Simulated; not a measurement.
# LiHfSe2 under changes of volume

One of the cells (19.624 Å³/atom); the others are scaled copies at fixed shape and fractional positions:

```
CELL_PARAMETERS angstrom
3.70598 0.00000 0.00000
-1.85299 3.20947 0.00000
0.00000 0.00000 6.59956
ATOMIC_POSITIONS crystal
Hf 0.00000 0.00000 0.00000
Se 0.66667 0.33333 0.75170
Se 0.33333 0.66667 0.24830
Li 0.00000 0.00000 0.50000
```

The cell comes from a database or a generator and needn't be the stable form of this composition.

```yaml
Program: an electronic-structure code
Functional: PBE
Potentials_or_basis: built-in PAW
Cutoff: "420 eV (not typed: the program's choice for these potentials)"
k_mesh: 8 × 8 × 4
Occupations: fermi-dirac, width 0.05 eV
Spin: no spin polarisation
```

```csv
volume (Å³/atom),energy over the lowest point (meV/atom),pressure (GPa),largest force (eV/Å)
18.447,?,?,?
18.839,19.24,5.5,0.626
19.232,8.23,3.5,0.426
19.624,1.97,1.6,0.240
20.017,0.00,0.0,0.069
20.409,1.90,-1.5,0.091
20.802,7.30,-2.9,0.238
```

Problem. What does the run at 18.447 Å³/atom give?

Solution. Energy over the lowest point 35.52 meV/atom; pressure 7.8 GPa; largest force 0.842 eV/Å.

Worked out: A Birch-Murnaghan fit of order 3 (a polynomial in V^(-2/3)) to the other rows has its minimum at 20.01 Å³/atom with B0 = V·E''(V) = 81 GPa and B' = 4.2 at fixed shape and positions, which overstates the stiffness. It gives 35.48 meV/atom at 18.447 Å³/atom, against the run's 35.52, and -dE/dV = 7.8 GPa, against 7.8.

Energies are extrapolated to zero smearing.

Timing: 7 timed runs behind this (PBE single point; inputs of 4 atoms) took 2.2 to 3.3 s of wall time each (median 2.5 s), on 2 threads of Intel Xeon at 2.6 GHz (Ice Lake). Launch command: `dft run input.yaml --threads 2 --pin off --max-ram 5120MiB --backend cpu --events-out ev --progress --plain --runs-dir out`. The hosts were shared, so the times are rough. The program was a development build.
